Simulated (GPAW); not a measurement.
## InGaAs2: single point with TB-mBJ

The system is InGaAs2.

```
In As Ga
1.0
     2.11442    1.22076    6.90051
    -2.11442    1.22076    6.90051
     0.00000   -2.44152    6.90051
In As Ga
1 2 1
Direct
  0.62486 0.62486 0.62486
  0.49560 0.49560 0.49560
  0.00475 0.00475 0.00475
  0.12479 0.12479 0.12479
```

The cell comes from a database or a generator and needn't be the stable form of this composition.

| Property | Result |
| --- | --- |
| Program | GPAW 26.7.0 |
| Task | single point |
| Functional | TB-mBJ |
| Potentials or basis | GPAW PAW data sets for LDA (gpaw-data 1.2.1) |
| Cutoff | 600 eV |
| Basis | pw |
| k mesh | 6 × 6 × 6 |
| Occupations | fermi-dirac, width 0.05 eV |
| Spin | no spin polarisation |
| Maxiter | 150 |

```yaml
Band_gap_on_the_k_mesh: 0.42 eV, direct
```

Levels at points of the mesh, in eV from the valence-band top:
```csv
k point,band 9,band 10,band 11,band 12,band 13,band 14,band 15,band 16,band 17,band 18
"(0.00, 0.00, 0.00)",-1.09,-1.09,-0.14,0.00,0.00,0.42,1.63,4.09,4.09,4.18
"(0.50, 0.00, 0.00)",-4.99,-2.68,-2.55,-1.93,-1.45,2.35,3.09,4.64,4.81,6.08
"(0.50, 0.50, 0.00)",-5.36,-2.27,-2.24,-0.99,-0.92,1.41,2.17,2.35,4.92,5.00
"(0.50, 0.50, 0.50)",-3.38,-0.90,-0.90,-0.33,-0.33,1.22,2.34,4.57,4.57,5.19
```

Wall time 5.9 min on 1 thread of Arm Neoverse V1 (shared host), peak memory 0.51 GiB.

Caveat: a model potential gives levels but no total energy; spin-orbit coupling is left out, which moves the levels of the heavy elements.
